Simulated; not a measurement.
**GaN: Mg on a Ga site**

Method: DFT r2SCAN, scalar-relativistic, plane waves, PAW. Settings: 500 eV cutoff, 2×2×2 k-mesh, shifted by half a step, Gaussian smearing of 0.01 eV, collinear spin in charge 0 alone.

Host crystal, relaxed:

```cif
data_structure
_symmetry_space_group_name_H-M 'P 1'
_symmetry_Int_Tables_number 1
_cell_length_a 3.1831
_cell_length_b 3.1831
_cell_length_c 5.1836
_cell_angle_alpha 90.000
_cell_angle_beta 90.000
_cell_angle_gamma 120.000
_cell_volume 45.48
loop_
_atom_site_label
_atom_site_type_symbol
_atom_site_fract_x
_atom_site_fract_y
_atom_site_fract_z
_atom_site_occupancy
Ga1 Ga 0.66667 0.33333 0.49911 1
Ga2 Ga 0.33333 0.66667 0.99911 1
N1 N 0.66667 0.33333 0.87589 1
N2 N 0.33333 0.66667 0.37589 1
```

Supercell of 36 atoms, rows in host cell vectors: 1 2 1; -2 -1 1; 1 -1 1. Atoms relax at the host's cell from a start displaced at random by 0.06 Å near the defect, so other minima may exist. The cell is small, so energies carry finite-size errors of tenths of an eV. The host's Kohn–Sham gap is 2.35 eV. Atoms are taken from and returned to the elements' standard states. Charged cells are corrected for image charges with the computed static dielectric tensor (mean 9.9) and aligned with the host's potential at far atoms (alignment terms reach 0.11 eV). No band-filling term is added, and the Fermi level counts from the host's valence band top.

With moments and this functional the run may sit in a state above the lowest one.

Defect: Mg on a Ga site at (0.667, 0.333, 0.499) of the host cell.

(1) What is the formation energy of the neutral defect?

(2) Does the neutral defect carry a moment, and how do its surroundings relax?

(3) Charges 0, -1 were computed. Which is stable where in the gap?

Answers

(1) 1.25 eV.

(2) It changes the cell's moment by 1.00 μB. The nearest neighbours before are 4 N at 1.95 Å; after relaxation the atoms near the site are 1 N at 2.03 Å, 3 N at 2.04 Å; the largest move is 0.09 Å.

(3) Among the charges computed the stable one is 0 at the valence band top, changing to -1 at 0.13 eV. In charge 0 the cell has partly filled bands: a level of the defect may be part filled, the carrier may sit in the host's bands, or levels may cross between the k points, so transitions that involve it are doubtful. Levels between neighbouring charges: (0/-1) 0.13 eV.

Cost: 3 runs of about 26 core-minutes in all, on Intel Xeon Platinum 8488C (Sapphire Rapids) (shared hosts).